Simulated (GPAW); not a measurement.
# TiTeSe (P3m1) in GPAW: notebook

One crystal, TiTeSe, is run at these levels: LDA, PBEsol; tasks: single point.

Program: GPAW 26.7.0. These are calculated values, not measurements. Logs are shortened: lines on timing, memory, paths and dates and some standing lists are left out, and cuts for length are marked. The log counts tension as positive stress, the text compression.

**1. Starting point**

Symmetry: P3m1, No. 156, trigonal system. The conventional cell has a = 3.685 Å, b = 3.685 Å, c = 6.635 Å, α = 90.00°, β = 90.00°, γ = 120.00°. Te (site symmetry 3m) is surrounded by 3 Ti at 2.79 Å. Se (site symmetry 3m) is surrounded by 3 Ti at 2.54 Å. Ti (site symmetry 3m) is surrounded by 3 Se at 2.54 Å and 3 Te at 2.79 Å.

The cell comes from a database or a generator and needn't be the stable form of this composition.

**2. Single point, LDA**

The input, run.py:

```python
from ase import Atoms
from ase.dft.bandgap import bandgap
from ase.io import write
from ase.units import GPa
from gpaw import GPAW, PW

atoms = Atoms(['Te', 'Se', 'Ti'],
              cell=[[3.6851279116, 0.0, 0.0],
                    [-1.8425639558, 3.1914143876, 0.0],
                    [0.0, 0.0, 6.6347506049]],
              scaled_positions=[[0.6666666667, 0.3333333333, 0.25166794],
                                [0.3333333333, 0.6666666667, 0.76961768],
                                [0.0, 0.0, 0.97871539]],
              pbc=True)

calc = GPAW(mode=PW(450),
            xc='LDA',
            kpts={'size': (7, 7, 4), 'gamma': True},
            occupations={'name': 'fermi-dirac', 'width': 0.05},
            nbands=24,
            maxiter=120,
            txt='gpaw.txt')
atoms.calc = calc
energy = atoms.get_potential_energy()
forces = atoms.get_forces()
stress = atoms.get_stress()
calc.write('gs.gpw')
write('result.traj', atoms)
print(f'Energy: {energy:.6f} eV')
print('Forces (eV/A):')
print(forces.round(4))
print('Stress (GPa):', (stress / GPa).round(3))
print('Fermi level:', round(calc.get_fermi_level(), 4), 'eV')
print(f'Gap: {bandgap(calc)[0]:.4f} eV, direct: {bandgap(calc, direct=True)[0]:.4f} eV')
```

Potentials or basis: the program's PAW data sets (release 1.2.1) made for this functional, pw.

Run with:

```bash
> OMP_NUM_THREADS=1 python run.py
```

gpaw.txt:

```text
__  _  _
 | _ |_)|_||  |
 |__||  | ||/\| - 26.7.0

Input parameters:
  mode=PW(ecut=450.00000000000006),
  kpts=MonkhorstPack(size=(7, 7, 4), gamma=True),
  maxiter=120,
  nbands=24,
  occupations=Occupations(name='fermi-dirac', width=0.05),
  xc=XC(name='LDA')

Diagonalizing LCAO Hamiltonian
Converting LCAO to pw mode

       Ti
        Se

            Te

Atoms  # Å, Bohr magnetons
|   | symbol |         x |        y |        z |    initial magnetic moments |
|---|--------|-----------|----------|----------|-----------------------------|
| 0 |     Te |  1.842564 | 1.063805 | 1.669754 | ( 0.0000,  0.0000,  0.0000) |
| 1 |     Se | -0.000000 | 2.127610 | 5.106221 | ( 0.0000,  0.0000,  0.0000) |
| 2 |     Ti |  0.000000 | 0.000000 | 6.493533 | ( 0.0000,  0.0000,  0.0000) |

Unit cell  # Å
| periodic |         x |        y |        z |  lengths |     angles |
|----------|-----------|----------|----------|----------|------------|
|      yes |  3.685128 | 0.000000 | 0.000000 | 3.685128 |  90.000000 |
|      yes | -1.842564 | 3.191414 | 0.000000 | 3.685128 |  90.000000 |
|      yes |  0.000000 | 0.000000 | 6.634751 | 6.634751 | 120.000000 |

Number of symmetries: 6
Symmetry operations  # r_c * U_cc + t_c -> r_c
|   | kind |            matrix            |
|---|------|------------------------------|
| 0 |  σ   |  1, 1, 0,  0,-1, 0,  0, 0, 1 |
| 1 |  E   |  1, 0, 0,  0, 1, 0,  0, 0, 1 |
| 2 |  C3  |  0, 1, 0, -1,-1, 0,  0, 0, 1 |
| 3 |  σ   |  0,-1, 0, -1, 0, 0,  0, 0, 1 |
| 4 |  σ   | -1, 0, 0,  1, 1, 0,  0, 0, 1 |
| 5 |  C3  | -1,-1, 0,  1, 0, 0,  0, 0, 1 |

BZ-sampling:
  Number of BZ points: 196
  Number of IBZ points: 28

  Monkhorst-Pack size: [7, 7, 4]
  Monkhorst-Pack shift: [0.0, 0.0, 0.125]

K-points  # in reciprocal-cell coordinates
|     |                                coordinates |     weight |
|-----|--------------------------------------------|------------|
|   0 | (  0.00000000,   0.00000000,   0.00000000) | 0.00510204 |
|   1 | (  0.00000000,   0.00000000,   0.25000000) | 0.01020408 |
|   2 | (  0.00000000,   0.00000000,   0.50000000) | 0.00510204 |
|   3 | (  0.14285714,   0.00000000,  -0.25000000) | 0.03061224 |
|   4 | (  0.14285714,   0.00000000,   0.00000000) | 0.03061224 |
|   5 | (  0.14285714,   0.00000000,   0.25000000) | 0.03061224 |
|   6 | (  0.14285714,   0.00000000,   0.50000000) | 0.03061224 |
|   7 | (  0.28571429,  -0.14285714,   0.00000000) | 0.03061224 |
|   8 | (  0.28571429,  -0.14285714,   0.25000000) | 0.06122449 |
|   9 | (  0.28571429,  -0.14285714,   0.50000000) | 0.03061224 |
| ... |                                            |            |
|  27 | (  0.42857143,   0.42857143,   0.50000000) | 0.03061224 |

Plane wave coefficients: 1706
Cutoff: 450.00000000000006 eV

Spin-components: 1 (collinear spins)
Bands:           24
Projectors:      16
Spin-degeneracy: 2
Datatype:        complex128

Parallelization:
  kpt:    1
  domain: 1
  band:   1

Density:
  Valence electrons: 24.0
  Components: 1
  Grid points: [20 20 35]
  Charge: 0.0  # |e|

Potential:
  Grid points: [20 20 35]

species:
  Te:
    name:    Tellurium
    Z:       52.0
    valence: 6
    core:    46
    charge:  0.0  # [|e|]
    compensation charges:
      type: gauss
      rc: 0.36  # [Å]
      lmax: 2
    cutoffs:
      filter: 2.09  # [Å]
      core: 3.17  # [Å]
    projectors
    | kind |    occ | energy [eV] | rcut [Å] |
    |------|--------|-------------|----------|
    |   5s |  2.000 |     -15.337 |    1.180 |
    |   5p |  4.000 |      -6.113 |    1.196 |
    |    s |        |      11.875 |    1.180 |
    |    p |        |      21.098 |    1.196 |
    |    d |        |       0.000 |    1.238 |

    Using partial waves for Te as LCAO basis

  Se:
    name:    Selenium
    Z:       34.0
    valence: 6
    core:    28
    charge:  0.0  # [|e|]
    compensation charges:
      type: gauss
      rc: 0.27  # [Å]
      lmax: 2
    cutoffs:
      filter: 1.77  # [Å]
      core: 2.67  # [Å]
    projectors
    | kind |    occ | energy [eV] | rcut [Å] |
    |------|--------|-------------|----------|
    |   4s |  2.000 |     -17.472 |    0.847 |
    |   4p |  4.000 |      -6.656 |    1.005 |
    |    s |        |       9.739 |    0.847 |
    |    p |        |      20.555 |    1.005 |
    |    d |        |       0.000 |    0.847 |

    Using partial waves for Se as LCAO basis

  Ti:
    name:    Titanium
    Z:       22.0
    valence: 12
    core:    10
    charge:  0.0  # [|e|]
    compensation charges:
      type: gauss
      rc: 0.38  # [Å]
      lmax: 2
    cutoffs:
      filter: 2.23  # [Å]
      core: 1.02  # [Å]
    projectors
    | kind |    occ | energy [eV] | rcut [Å] |
    |------|--------|-------------|----------|
    |   3s |  2.000 |     -62.257 |    1.270 |
    |   4s |  2.000 |      -4.593 |    1.270 |
    |   3p |  6.000 |     -38.791 |    1.058 |
    |   4p |  0.000 |      -1.536 |    1.058 |
    |   3d |  2.000 |      -4.463 |    1.058 |
    |    d |        |      22.748 |    1.058 |

    Using partial waves for Ti as LCAO basis

Reference energy: -273828.618843  # eV

eigensolver:
  PPCG
  Converge bands: occupied
  niter=2

density mixing:
  MSR1-Mixer
  Pratt-step length: 0.05
  Maximum mixing coefficient: 0.75
  Old densities: 10
  SVD Regularization: 0.005
  Good broyden scale: 1.0
  Trust region scale: 1.0
  Backstep threshold: 4.0
  History deletion threshold: 6.0
  Fourier metric: weight=20.0, sigma=0.015

occupation numbers:
  Fermi-Dirac:
    width: 0.0500  # eV

poisson solver:
  ecut: 3600.0000000000005  # eV

xc functional:
  name: None

convergence criteria:
- Maximum [total energy] change in last 3 cyles: 0.0005 eV / valence electron
- Maximum integral of absolute [dens]ity change: 0.0001 electrons / valence electron
- Maximum integral of absolute [eigenst]ate change: 4e-08 eV^2 / valence electron
maximum number of iterations: 120

SCF iterations
|iter     | |      energy | eigst |  dens |
|---------|-|-------------|-------|-------|
|iter:   1| |  -18.492374 | -0.11 |       |
|iter:   2| |  -18.419165 | -2.41 | -1.18 |
|iter:   3| |  -18.236660 | -2.10 | -1.23 |
|iter:   4| |  -18.203852 | -2.49 | -1.50 |
|iter:   5| |  -18.179202 | -3.25 | -1.68 |
|iter:   6| |  -18.178680 | -3.90 | -2.15 |
|iter:   7| |  -18.178546c| -4.84 | -2.80 |
|iter:   8| |  -18.178509c| -5.41 | -3.12 |
|iter:   9| |  -18.178506c| -6.85 | -3.87 |
|iter:  10| |  -18.178506c| -7.91c| -4.50c|

Converged in 10 steps
Energy contributions relative to reference atoms: (reference = -273828.618843)

Energy contributions:
  Kinetic:          20.187386
  Coulomb:         -21.601213
  Zero:              0.061965
  External:          0.000000
  Xc:              -16.822339
  Entropy:          -0.008609
  Spinorbit:         0.000000
  ----------------------------
  Free energy:     -18.182811
  Extrapolated:    -18.178506

dipole moment: (-4.828153, -10.820483, 17.597814)  # |e|*Ang

Fermi level: 5.429
Eigenvalues  # (at kpt = [0.000, 0.000, 0.000])
| band index |      eig [eV] | occ [0-2] |
|------------|---------------|-----------|
|          0 |       -51.564 |     2.000 |
|        ... |               |           |
|          2 |       -28.124 |     2.000 |
|          3 |       -28.097 |     2.000 |
|          4 |        -8.006 |     2.000 |
|          5 |        -6.077 |     2.000 |
|          6 |         0.485 |     2.000 |
|          7 |         3.111 |     2.000 |
[... 8 lines left out ...]
|         16 |         8.781 |     0.000 |
|         17 |         9.935 |     0.000 |
|        ... |               |           |
|         23 |        16.544 |     0.000 |

No gap
No difference between direct/indirect transitions

Forces  # eV/Ang
|        x |       y |        z |
|----------|---------|----------|
|  0.00000 | 0.00000 | -0.19151 |  # Te   0
| -0.00000 | 0.00000 |  0.29154 |  # Se   1
|  0.00000 | 0.00000 | -0.10052 |  # Ti   2

Stress tensor  # eV/Ang^3
|         x |         y |        z |
|-----------|-----------|----------|
|  0.033510 | -0.000000 | 0.000000 |
| -0.000000 |  0.033510 | 0.000000 |
|  0.000000 |  0.000000 | 0.023744 |

# Writing to gs.gpw (mode='')
```

It took 23 s on 1 thread of Arm Neoverse V1, shared host; peak memory 0.17 GiB.

Results:

- Free energy: -18.1828 eV
- Pressure: -4.8 GPa
- Largest force: 0.292 eV/Å
- Band gap on the k mesh: none (metal or under the smearing width)

Forces on the atoms (eV/Å):
```
Te   0.000  0.000 -0.192
Se   0.000  0.000  0.292
Ti   0.000  0.000 -0.101
```

Stress tensor (GPa, compression positive):
```
-5.37  0.00  0.00
 0.00 -5.37  0.00
 0.00  0.00 -3.80
```

Levels at points of the mesh, in eV from the Fermi level:
| k point | band 10 | band 11 | band 12 | band 13 | band 14 | band 15 |
| --- | --- | --- | --- | --- | --- | --- |
| (0.00, 0.00, 0.00) | -0.46 | 0.34 | 0.34 | 0.83 | 0.92 | 0.92 |
| (0.00, 0.00, 0.50) | -2.30 | 0.34 | 0.34 | 0.81 | 0.81 | 1.08 |

Caveat: the cutoff is short for stress and forces, so pressures can be off by a GPa or more. Spin-orbit coupling is left out, which matters for the levels of Te.

**3. Single point, PBEsol**

run.py: that of step 2 with these lines changed.

```diff
@@ -4,3 +4,5 @@
 from ase.units import GPa
-from gpaw import GPAW, PW
+from gpaw import GPAW, PW, setup_paths
+
+setup_paths.insert(0, '.')
 
@@ -16,3 +18,3 @@
 calc = GPAW(mode=PW(450),
-            xc='LDA',
+            xc='PBEsol',
             kpts={'size': (7, 7, 4), 'gamma': True},
```

Potentials or basis: PAW data sets generated in the run's folder for this functional, pw.

Run with:

```bash
> gpaw-setup -f PBEsol Se Te Ti
> OMP_NUM_THREADS=1 python run.py
```

Wall time 27 s (1 thread of Arm Neoverse V1, shared host); peak memory 0.17 GiB.

The run converged. Its results:

```yaml
Free_energy: -17.3216 eV
Pressure: -2.8 GPa
Largest_force: 0.073 eV/Å
Band_gap_on_the_k_mesh: none (metal or under the smearing width)
```

Forces in eV/Å, atoms in the order of the input:
```
Te   0.000  0.000 -0.016
Se   0.000  0.000  0.073
Ti   0.000  0.000 -0.058
```

Stress tensor (GPa, compression positive):
```
-3.43  0.00  0.00
 0.00 -3.43  0.00
 0.00  0.00 -1.68
```

Levels at points of the mesh, in eV from the Fermi level:
```
           k point  band 10  band 11  band 12  band 13  band 14  band 15
(0.00, 0.00, 0.00)    -0.48     0.35     0.35     0.84     0.91     0.91
(0.00, 0.00, 0.50)    -2.32     0.34     0.34     0.80     0.80     1.10
```

Caveat: the cutoff is short for stress and forces, so pressures can be off by a GPa or more; this functional lacks dispersion, which binds the layers, so the pressure and a relaxed spacing across them are unreliable.
